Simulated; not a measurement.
**Si: a sweep of the k mesh**

Aim: hold Si and all else fixed and vary the k mesh, to see how far energy and properties move.

Computed with an electronic-structure code (DFT PBE, with the methods named in each step, unless a step's input says otherwise).

1 further run of the same task is left out (set aside as unsound or not needed).

## 1. The structure to begin with

The structure is cubic, space group Fd-3m (No. 227). The conventional cell has a = 5.470 Å, b = 5.470 Å, c = 5.470 Å, α = 90.00°, β = 90.00°, γ = 90.00°. Si (site symmetry -43m) is surrounded by 4 Si at 2.37 Å.

As a file:

```cif
data_structure
_symmetry_space_group_name_H-M 'Fd-3m:1'
_symmetry_Int_Tables_number 227
_cell_length_a 5.4698
_cell_length_b 5.4698
_cell_length_c 5.4698
_cell_angle_alpha 90.000
_cell_angle_beta 90.000
_cell_angle_gamma 90.000
_cell_volume 163.65
loop_
_atom_site_label
_atom_site_type_symbol
_atom_site_symmetry_multiplicity
_atom_site_Wyckoff_symbol
_atom_site_fract_x
_atom_site_fract_y
_atom_site_fract_z
_atom_site_occupancy
Si1 Si 8 b 0.00000 0.00000 0.50000 1
```

The file gives the conventional cell by its symmetry; the runs use the cell typed in the input.

The cell was relaxed by PAW from a hypothetical start (diamond type); it needn't be the stable phase of this composition.

Atoms are numbered in the order of the input: Si1, Si2.

## 2. With k mesh [4, 4, 4]

The input, input.yaml:

```yaml
crystal:
  lattice:
    - [0.0, 2.7349159646, 2.7349159646]
    - [2.7349159646, 0.0, 2.7349159646]
    - [2.7349159646, 2.7349159646, 0.0]
  atoms:
    - { symbol: Si, position: [0.0, 0.0, 0.0] }
    - { symbol: Si, position: [0.25, 0.25, 0.25] }
kpoints:
  mp_grid: { grid: [4, 4, 4] }
scf:
  occupations: { method: fermi_dirac, width: 0.05 }
hamiltonian:
  xc: pbe
  pseudopotentials: { kind: all_electron, lapw: { basis_error: 0.00025 } }
output:
  forces: true
  stress: true
  eigenvalues: true
```

Launch:

```sh
$ dft run input.yaml --threads 1 --pin off --max-ram 2048MiB --backend cpu --events-out ev --progress --plain --runs-dir out
```

## 3. With k mesh [4, 4, 4], PAW files

input.yaml, as its differences from that of step 2:

```diff
@@ -14,3 +14,3 @@
   xc: pbe
-  pseudopotentials: { kind: all_electron, lapw: { basis_error: 0.00025 } }
+  pseudopotentials: { kind: paw }
 output:
@@ -19 +19,2 @@
   eigenvalues: true
+  efg: { contact_densities: true }
```

## 4. With k mesh [6, 6, 6]

input.yaml, as its differences from that of step 3:

```diff
@@ -9,3 +9,3 @@
 kpoints:
-  mp_grid: { grid: [4, 4, 4] }
+  mp_grid: { grid: [6, 6, 6] }
 scf:
@@ -14,3 +14,3 @@
   xc: pbe
-  pseudopotentials: { kind: paw }
+  pseudopotentials: { kind: all_electron, lapw: { basis_error: 0.00025 } }
 output:
@@ -19,2 +19 @@
   eigenvalues: true
-  efg: { contact_densities: true }
```

## 5. With k mesh [6, 6, 6], PAW files

input.yaml, as its differences from that of step 4:

```diff
@@ -14,3 +14,3 @@
   xc: pbe
-  pseudopotentials: { kind: all_electron, lapw: { basis_error: 0.00025 } }
+  pseudopotentials: { kind: paw }
 output:
@@ -19 +19,2 @@
   eigenvalues: true
+  efg: { contact_densities: true }
```

## 6. With k mesh [10, 10, 10]

input.yaml, as its differences from that of step 5:

```diff
@@ -9,3 +9,3 @@
 kpoints:
-  mp_grid: { grid: [6, 6, 6] }
+  mp_grid: { grid: [10, 10, 10] }
 scf:
@@ -14,3 +14,3 @@
   xc: pbe
-  pseudopotentials: { kind: paw }
+  pseudopotentials: { kind: all_electron, lapw: { basis_error: 0.00025 } }
 output:
@@ -19,2 +19 @@
   eigenvalues: true
-  efg: { contact_densities: true }
```

## 7. With k mesh [10, 10, 10], PAW files

input.yaml, as its differences from that of step 6:

```diff
@@ -14,3 +14,3 @@
   xc: pbe
-  pseudopotentials: { kind: all_electron, lapw: { basis_error: 0.00025 } }
+  pseudopotentials: { kind: paw }
 output:
@@ -19 +19,2 @@
   eigenvalues: true
+  efg: { contact_densities: true }
```

## 8. With k mesh [18, 18, 18]

input.yaml, as its differences from that of step 7:

```diff
@@ -9,3 +9,3 @@
 kpoints:
-  mp_grid: { grid: [10, 10, 10] }
+  mp_grid: { grid: [18, 18, 18] }
 scf:
@@ -14,3 +14,3 @@
   xc: pbe
-  pseudopotentials: { kind: paw }
+  pseudopotentials: { kind: all_electron, lapw: { basis_error: 0.00025 } }
 output:
@@ -19,2 +19 @@
   eigenvalues: true
-  efg: { contact_densities: true }
```

## 9. With k mesh [18, 18, 18], PAW files

input.yaml, as its differences from that of step 8:

```diff
@@ -14,3 +14,3 @@
   xc: pbe
-  pseudopotentials: { kind: all_electron, lapw: { basis_error: 0.00025 } }
+  pseudopotentials: { kind: paw }
 output:
@@ -19 +19,2 @@
   eigenvalues: true
+  efg: { contact_densities: true }
```

(Steps that only read results are left out.)

Before running it: what results should come out? Wanted: energy error of the loosest run; pressure, lowest to highest; gap, lowest to highest.

The runs gave:

```
                              quantity              value
energy error of the loosest run (LAPW)      92.4 meV/atom
                within 1 meV/atom from    k mesh 10×10×10
    pressure, lowest to highest (LAPW)  -0.01 to 0.56 GPa
         gap, lowest to highest (LAPW)    0.62 to 0.75 eV
```

In words: At the loosest setting in the table the energy misses the tightest run by 92.4 meV/atom; from k mesh 10×10×10 on, all lie within 1 meV/atom of it. The pressure spans 0.57 GPa (LAPW). The tightest run took 27 s against 1.8 s for the loosest.

**Sources of the measured values.**

Silicon, diamond-cubic phase (Si-I, Fd-3m): measured properties

Q: What are the lattice dimensions?
A: X-ray diffraction at room temperature on 99.999% pure silicon compressed in helium gives a zero-pressure volume of 20.021 ± 0.001 Å³ per atom from a Vinet fit [2]. A Birch–Murnaghan fit to the same data gives about 0.01 Å³ less [2], so the choice of equation outweighs the quoted error. EXAFS on a reference crystal gives a Si–Si distance of 2.355 ± 0.003 Å [8]. A static calculation omits zero-point expansion, which enlarges the volume by roughly 0.5%; thermal expansion up to room temperature adds much less.

Q: How stiff is the crystal?
A: Phonon imaging of an undoped [100] platelet at ambient conditions gives C₁₁ = 165.7, C₁₂ = 63.9 and C₄₄ = 79.5 GPa, from a fit that leaves out the undetected fast transverse mode [6]. At 7.75 GPa the constants are 196.9, 104 and 80 GPa [6]. The ambient set implies a bulk modulus near 98 GPa, the usual value. The Vinet fit gives 101.5 ± 0.3 GPa with a pressure derivative of 3.43 ± 0.05 [2]; this derivative is unusually low (about 4.2 is usual), and since the two parameters are correlated, they are best used together. For the third-order combination C₁₁₁ + 2C₁₁₂, phonon imaging gives −1860 GPa, beside −1854 and −1729 GPa quoted from earlier experiments [6].

Q: What is the band gap?
A: The indirect optical gap is 1.1230 ± 0.0023 eV at 293 K, measured by transmittance on a non-irradiated, high-resistivity phosphorus-doped crystal [1]. It is the intercept of a straight line fitted to the square root of the absorption coefficient between 1.2 and 1.3 eV [1], so it still contains phonon and exciton energies. Electron–phonon coupling places the gap below that of a static lattice: zero-point motion lowers it by roughly 0.06 eV, and warming to room temperature by roughly another 0.05 eV.

Q: What other spectroscopic values are there?
A: Second-derivative ellipsometry at room temperature places the E₁ and E₂ critical points at 3.4 and 4.3 eV; the silicon wafer lay under a suboxide layer, and the source assigns both features to the wafer [4]. The refractive index, derived from reflectance, is 3.476 ± 0.014 at 1543 nm and 3.441 ± 0.025 at 2140 nm [3]. At 2504 and 3011 nm it is 3.31 and 3.30, each ± 0.16 [3]; this apparent drop lies within the error and should not be read as dispersion. The Raman line of a silicon substrate beneath ReS₂ lies at 520.7 cm⁻¹ at room temperature [5]. In photoemission from clean p-type Si(100), the Si 2p level lies 98.90 ± 0.05 eV below the valence-band edge, which was found by linear extrapolation [7].

Q: Up to what pressure does this phase persist?
A: On compression in helium at room temperature, diffraction peaks of the β-tin and Imma phases appear at 13.1 GPa, alongside those of the diamond phase [2]. This is an onset on loading, and the equilibrium transition pressure may be lower.

Sources

[1] "Influence of radiation damage on the absorption of near-infrared light in silicon" (2019, arXiv:1905.03874)
[2] "Quasi-hydrostatic equation of state of silicon up to 1 megabar at ambient temperature" (2019, doi:10.1038/s41598-019-51931-1)
[3] "Tunable Optical Coherence Tomography in the Infrared Range Using Visible Photons" (2017, arXiv:1710.02343)
[4] "Investigation of physical and electrical properties of a suboxide layer at Si/Si-hexafluoride interface" (2024, doi:10.1038/s41598-024-63377-1)
[5] "Raman vibrational spectra of bulk to monolayer ReS2 with lower symmetry" (2015, arXiv:1502.02835)
[6] "Equation of State, Stability, Anisotropy and Nonlinear Elasticity of Diamond-Cubic (ZB) Silicon by Phonon Imaging at High Pressure" (2010, arXiv:1007.2730)
[7] "Effects of Annealing Ambient on the Characteristics of LaAlO3 Films Grown by Atomic Layer Deposition" (2017, doi:10.1186/s11671-017-1889-z)
[8] "High resolution scanning tunnelling microscopy and extended x-ray-absorption fine structure study of the (533) silicide structure on Cu(001)" (2013, arXiv:1308.2076)

Hardware used for the timed runs behind this: one thread of Arm Neoverse V1. The hosts were shared with other jobs. The program was a development build.
